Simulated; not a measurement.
What does this script print? It uses an electronic-structure code through its Python package.

Input file `POSCAR`:
```text
NiHO2
1.0
   2.67588500   -1.42625300    0.00000000
   2.67588500    1.42625300    0.00000000
  -1.13546800    0.00000000    4.40482100
Ni H O
1 1 2
Direct
   0.00223800    0.00223800    0.99754300
   0.49179300    0.49179300    0.46815800
   0.40129600    0.40129600    0.22556200
   0.60467300    0.60467300    0.77548700
```

`plan_niho2.py`
```python
# -*- coding: utf-8 -*-
from dataclasses import dataclass
import warnings

import dft as az
from ase.io import read


@dataclass(frozen=True)
class Options:
    xc: str = "r2SCAN"
    mesh: tuple[int, ...] = (11, 11, 7)
    sigma: float = 0.15
    n_empty: int = 6


settings = Options()


def main():
    warnings.simplefilter("ignore", az.DeckWarning)

    atoms = read("POSCAR", format="vasp")
    xtal = az.Crystal.from_ase(atoms).moments(Ni=1.0)

    calc = (
        xtal.calculation()
        .functional(settings.xc)
        .accuracy("low")
        .kpoints(*settings.mesh, center="monkhorst-pack")
        .occupations(az.OccupationsMethod.GAUSSIAN, width=settings.sigma)
        .spin("collinear")
        .eigensolver("auto")
        .scf(extra_bands=settings.n_empty)
    )
    session = calc.session()
    print("features:", ", ".join(session.active_features))
    print("SCF threshold (eV):", session.dr2_threshold)
    planned = session.plan(dry_run=True)
    told = planned.describe()
    for name in ("ecut_ev", "ecutrho_ev", "n_bands", "nominal_top_band", "n_pw_range", "fft_dense", "fft_smooth", "n_sym_ops", "cell_volume_ang3"):
        print(f"{name:18s} {told[name]}")
    print("irreducible k-points and weights")
    for k, weight in zip(told.kpoints_frac, told.kweights):
        print(f"  {k[0]:8.4f} {k[1]:8.4f} {k[2]:8.4f}  {weight:.5f}")


if __name__ == "__main__":
    main()
```

```console
$ python plan_niho2.py
features: LowAccuracy, FinerXcGrid, AnyPaw, Paw, Mgga, R2scan, FractionalOccupations, GaussianSmearing, CollinearSpin
SCF threshold (eV): 1e-07
ecut_ev            500.0
ecutrho_ev         2000.0
n_bands            22
nominal_top_band   16
n_pw_range         [837, 870]
fft_dense          [24, 24, 36]
fft_smooth         [24, 24, 36]
n_sym_ops          2
cell_volume_ang3   33.62190186538786
irreducible k-points and weights
    0.0000   0.0000   0.0000  0.00118
    0.0000   0.0000   0.1429  0.00236
    0.0000   0.0000   0.2857  0.00236
    0.0000   0.0000   0.4286  0.00236
    0.0000   0.0909   0.0000  0.00472
    0.0000   0.0909   0.1429  0.00472
    0.0000   0.0909   0.2857  0.00472
    0.0000   0.0909   0.4286  0.00472
    0.0000   0.0909  -0.4286  0.00472
    0.0000   0.0909  -0.2857  0.00472
    0.0000   0.0909  -0.1429  0.00472
    0.0000   0.1818   0.0000  0.00472
    0.0000   0.1818   0.1429  0.00472
    0.0000   0.1818   0.2857  0.00472
    0.0000   0.1818   0.4286  0.00472
    0.0000   0.1818  -0.4286  0.00472
    0.0000   0.1818  -0.2857  0.00472
    0.0000   0.1818  -0.1429  0.00472
    0.0000   0.2727   0.0000  0.00472
    0.0000   0.2727   0.1429  0.00472
    0.0000   0.2727   0.2857  0.00472
    0.0000   0.2727   0.4286  0.00472
    0.0000   0.2727  -0.4286  0.00472
    0.0000   0.2727  -0.2857  0.00472
    0.0000   0.2727  -0.1429  0.00472
    0.0000   0.3636   0.0000  0.00472
    0.0000   0.3636   0.1429  0.00472
    0.0000   0.3636   0.2857  0.00472
    0.0000   0.3636   0.4286  0.00472
    0.0000   0.3636  -0.4286  0.00472
    0.0000   0.3636  -0.2857  0.00472
    0.0000   0.3636  -0.1429  0.00472
    0.0000   0.4545   0.0000  0.00472
    0.0000   0.4545   0.1429  0.00472
    0.0000   0.4545   0.2857  0.00472
    0.0000   0.4545   0.4286  0.00472
    0.0000   0.4545  -0.4286  0.00472
    0.0000   0.4545  -0.2857  0.00472
    0.0000   0.4545  -0.1429  0.00472
    0.0909   0.0909   0.0000  0.00236
    0.0909   0.0909   0.1429  0.00236
    0.0909   0.0909   0.2857  0.00236
    0.0909   0.0909   0.4286  0.00236
    0.0909   0.0909  -0.4286  0.00236
    0.0909   0.0909  -0.2857  0.00236
    0.0909   0.0909  -0.1429  0.00236
    0.0909   0.1818   0.0000  0.00472
    0.0909   0.1818   0.1429  0.00472
    0.0909   0.1818   0.2857  0.00472
    0.0909   0.1818   0.4286  0.00472
    0.0909   0.1818  -0.4286  0.00472
    0.0909   0.1818  -0.2857  0.00472
    0.0909   0.1818  -0.1429  0.00472
    0.0909   0.2727   0.0000  0.00472
    0.0909   0.2727   0.1429  0.00472
    0.0909   0.2727   0.2857  0.00472
    0.0909   0.2727   0.4286  0.00472
    0.0909   0.2727  -0.4286  0.00472
    0.0909   0.2727  -0.2857  0.00472
    0.0909   0.2727  -0.1429  0.00472
    0.0909   0.3636   0.0000  0.00472
    0.0909   0.3636   0.1429  0.00472
    0.0909   0.3636   0.2857  0.00472
    0.0909   0.3636   0.4286  0.00472
    0.0909   0.3636  -0.4286  0.00472
    0.0909   0.3636  -0.2857  0.00472
    0.0909   0.3636  -0.1429  0.00472
    0.0909   0.4545   0.0000  0.00472
    0.0909   0.4545   0.1429  0.00472
    0.0909   0.4545   0.2857  0.00472
    0.0909   0.4545   0.4286  0.00472
    0.0909   0.4545  -0.4286  0.00472
    0.0909   0.4545  -0.2857  0.00472
    0.0909   0.4545  -0.1429  0.00472
    0.0909  -0.4545   0.0000  0.00472
    0.0909  -0.4545   0.1429  0.00472
    0.0909  -0.4545   0.2857  0.00472
    0.0909  -0.4545   0.4286  0.00472
    0.0909  -0.4545  -0.4286  0.00472
    0.0909  -0.4545  -0.2857  0.00472
    0.0909  -0.4545  -0.1429  0.00472
    0.0909  -0.3636   0.0000  0.00472
    0.0909  -0.3636   0.1429  0.00472
    0.0909  -0.3636   0.2857  0.00472
    0.0909  -0.3636   0.4286  0.00472
    0.0909  -0.3636  -0.4286  0.00472
    0.0909  -0.3636  -0.2857  0.00472
    0.0909  -0.3636  -0.1429  0.00472
    0.0909  -0.2727   0.0000  0.00472
    0.0909  -0.2727   0.1429  0.00472
    0.0909  -0.2727   0.2857  0.00472
    0.0909  -0.2727   0.4286  0.00472
    0.0909  -0.2727  -0.4286  0.00472
    0.0909  -0.2727  -0.2857  0.00472
    0.0909  -0.2727  -0.1429  0.00472
    0.0909  -0.1818   0.0000  0.00472
    0.0909  -0.1818   0.1429  0.00472
    0.0909  -0.1818   0.2857  0.00472
    0.0909  -0.1818   0.4286  0.00472
    0.0909  -0.1818  -0.4286  0.00472
    0.0909  -0.1818  -0.2857  0.00472
    0.0909  -0.1818  -0.1429  0.00472
    0.0909  -0.0909   0.0000  0.00236
    0.0909  -0.0909   0.1429  0.00472
    0.0909  -0.0909   0.2857  0.00472
    0.0909  -0.0909   0.4286  0.00472
    0.1818   0.1818   0.0000  0.00236
    0.1818   0.1818   0.1429  0.00236
    0.1818   0.1818   0.2857  0.00236
    0.1818   0.1818   0.4286  0.00236
    0.1818   0.1818  -0.4286  0.00236
    0.1818   0.1818  -0.2857  0.00236
    0.1818   0.1818  -0.1429  0.00236
    0.1818   0.2727   0.0000  0.00472
    0.1818   0.2727   0.1429  0.00472
    0.1818   0.2727   0.2857  0.00472
    0.1818   0.2727   0.4286  0.00472
    0.1818   0.2727  -0.4286  0.00472
    0.1818   0.2727  -0.2857  0.00472
    0.1818   0.2727  -0.1429  0.00472
    0.1818   0.3636   0.0000  0.00472
    0.1818   0.3636   0.1429  0.00472
    0.1818   0.3636   0.2857  0.00472
    0.1818   0.3636   0.4286  0.00472
    0.1818   0.3636  -0.4286  0.00472
    0.1818   0.3636  -0.2857  0.00472
    0.1818   0.3636  -0.1429  0.00472
    0.1818   0.4545   0.0000  0.00472
    0.1818   0.4545   0.1429  0.00472
    0.1818   0.4545   0.2857  0.00472
    0.1818   0.4545   0.4286  0.00472
    0.1818   0.4545  -0.4286  0.00472
    0.1818   0.4545  -0.2857  0.00472
    0.1818   0.4545  -0.1429  0.00472
    0.1818  -0.4545   0.0000  0.00472
    0.1818  -0.4545   0.1429  0.00472
    0.1818  -0.4545   0.2857  0.00472
    0.1818  -0.4545   0.4286  0.00472
    0.1818  -0.4545  -0.4286  0.00472
    0.1818  -0.4545  -0.2857  0.00472
    0.1818  -0.4545  -0.1429  0.00472
    0.1818  -0.3636   0.0000  0.00472
    0.1818  -0.3636   0.1429  0.00472
    0.1818  -0.3636   0.2857  0.00472
    0.1818  -0.3636   0.4286  0.00472
    0.1818  -0.3636  -0.4286  0.00472
    0.1818  -0.3636  -0.2857  0.00472
    0.1818  -0.3636  -0.1429  0.00472
    0.1818  -0.2727   0.0000  0.00472
    0.1818  -0.2727   0.1429  0.00472
    0.1818  -0.2727   0.2857  0.00472
    0.1818  -0.2727   0.4286  0.00472
    0.1818  -0.2727  -0.4286  0.00472
    0.1818  -0.2727  -0.2857  0.00472
    0.1818  -0.2727  -0.1429  0.00472
    0.1818  -0.1818   0.0000  0.00236
    0.1818  -0.1818   0.1429  0.00472
    0.1818  -0.1818   0.2857  0.00472
    0.1818  -0.1818   0.4286  0.00472
    0.2727   0.2727   0.0000  0.00236
    0.2727   0.2727   0.1429  0.00236
    0.2727   0.2727   0.2857  0.00236
    0.2727   0.2727   0.4286  0.00236
    0.2727   0.2727  -0.4286  0.00236
    0.2727   0.2727  -0.2857  0.00236
    0.2727   0.2727  -0.1429  0.00236
    0.2727   0.3636   0.0000  0.00472
    0.2727   0.3636   0.1429  0.00472
    0.2727   0.3636   0.2857  0.00472
    0.2727   0.3636   0.4286  0.00472
    0.2727   0.3636  -0.4286  0.00472
    0.2727   0.3636  -0.2857  0.00472
    0.2727   0.3636  -0.1429  0.00472
    0.2727   0.4545   0.0000  0.00472
    0.2727   0.4545   0.1429  0.00472
    0.2727   0.4545   0.2857  0.00472
    0.2727   0.4545   0.4286  0.00472
    0.2727   0.4545  -0.4286  0.00472
    0.2727   0.4545  -0.2857  0.00472
    0.2727   0.4545  -0.1429  0.00472
    0.2727  -0.4545   0.0000  0.00472
    0.2727  -0.4545   0.1429  0.00472
    0.2727  -0.4545   0.2857  0.00472
    0.2727  -0.4545   0.4286  0.00472
    0.2727  -0.4545  -0.4286  0.00472
    0.2727  -0.4545  -0.2857  0.00472
    0.2727  -0.4545  -0.1429  0.00472
    0.2727  -0.3636   0.0000  0.00472
    0.2727  -0.3636   0.1429  0.00472
    0.2727  -0.3636   0.2857  0.00472
    0.2727  -0.3636   0.4286  0.00472
    0.2727  -0.3636  -0.4286  0.00472
    0.2727  -0.3636  -0.2857  0.00472
    0.2727  -0.3636  -0.1429  0.00472
    0.2727  -0.2727   0.0000  0.00236
    0.2727  -0.2727   0.1429  0.00472
    0.2727  -0.2727   0.2857  0.00472
    0.2727  -0.2727   0.4286  0.00472
    0.3636   0.3636   0.0000  0.00236
    0.3636   0.3636   0.1429  0.00236
    0.3636   0.3636   0.2857  0.00236
    0.3636   0.3636   0.4286  0.00236
    0.3636   0.3636  -0.4286  0.00236
    0.3636   0.3636  -0.2857  0.00236
    0.3636   0.3636  -0.1429  0.00236
    0.3636   0.4545   0.0000  0.00472
    0.3636   0.4545   0.1429  0.00472
    0.3636   0.4545   0.2857  0.00472
    0.3636   0.4545   0.4286  0.00472
    0.3636   0.4545  -0.4286  0.00472
    0.3636   0.4545  -0.2857  0.00472
    0.3636   0.4545  -0.1429  0.00472
    0.3636  -0.4545   0.0000  0.00472
    0.3636  -0.4545   0.1429  0.00472
    0.3636  -0.4545   0.2857  0.00472
    0.3636  -0.4545   0.4286  0.00472
    0.3636  -0.4545  -0.4286  0.00472
    0.3636  -0.4545  -0.2857  0.00472
    0.3636  -0.4545  -0.1429  0.00472
    0.3636  -0.3636   0.0000  0.00236
    0.3636  -0.3636   0.1429  0.00472
    0.3636  -0.3636   0.2857  0.00472
    0.3636  -0.3636   0.4286  0.00472
    0.4545   0.4545   0.0000  0.00236
    0.4545   0.4545   0.1429  0.00236
    0.4545   0.4545   0.2857  0.00236
    0.4545   0.4545   0.4286  0.00236
    0.4545   0.4545  -0.4286  0.00236
    0.4545   0.4545  -0.2857  0.00236
    0.4545   0.4545  -0.1429  0.00236
    0.4545  -0.4545   0.0000  0.00236
    0.4545  -0.4545   0.1429  0.00472
    0.4545  -0.4545   0.2857  0.00472
    0.4545  -0.4545   0.4286  0.00472
```

The structure comes from a database and needn't be a stable phase.

(A comment or docstring line of the script was reworded after the run, the code is as it ran.)

Run time: a run of the calculation behind this (4 atoms in its input) took 1.1 s on one thread of Arm Neoverse V2. The host was shared, and the program was a development build.
